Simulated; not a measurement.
Bands of YbAs

```xyz
2
Lattice="0.0000 2.8490 2.8490 2.8490 0.0000 2.8490 2.8490 2.8490 0.0000" Properties=species:S:1:pos:R:3 pbc="T T T"
Yb    0.0000    0.0000    0.0000
As    2.8490    2.8490    2.8490
```

Atoms are numbered in the order listed.

The cell is COD entry 9008770, as deposited and not checked against the literature; nothing was relaxed.

Where the f shell is localised, expect the real compound to differ from this run without U.

Spin–orbit coupling is left out, though it moves levels of the heavy atoms by tenths of an eV or more.

Method: DFT, PBE, all-electron LAPW, scalar-relativistic.

Settings: a Γ-centred 10×10×10 k mesh, Fermi–Dirac smearing of 0.05 eV, basis error target 1 meV/atom, no spin polarisation.

Points in fractions of the reciprocal vectors of this cell: Γ (0, 0, 0), X (0.5, 0, 0.5), U (0.625, 0.25, 0.625), K (0.375, 0.375, 0.75), L (0.5, 0.5, 0.5), W (0.5, 0.25, 0.75). The path joins them by straight lines in the order Γ–X–U–K–Γ–L–W–X; legs that retrace an earlier one aren't tabulated. Energies are in eV from the Fermi level.

**Question.** List the levels at L between -20 and 3.5 eV.

**Answer.** -9.15, -4.07, -1.20 (×2), -0.44, -0.42 (×2), -0.39 (×2), -0.34, -0.31.

**Question.** List the levels at W between -20 and 3.5 eV.

**Answer.** -9.35, -1.92, -1.85 (×2), -0.42 (×2), -0.39, -0.38 (×2), -0.31, -0.25.

**Question.** List the levels at U between -20 and 3.5 eV.

**Answer.** -9.38, -2.30, -2.10, -0.99, -0.42, -0.41, -0.39 (×2), -0.36, -0.31, -0.07, 2.56.

**Question.** What is the band gap?

**Answer.** none: with an odd electron count and no spin polarisation the bands can't all be full, a metal in this set-up (spin order or a larger cell could open a gap).

Timing: the run behind this (2 atoms in its input) took 20 s of wall time on one thread (processor not recorded). The program was a development build.
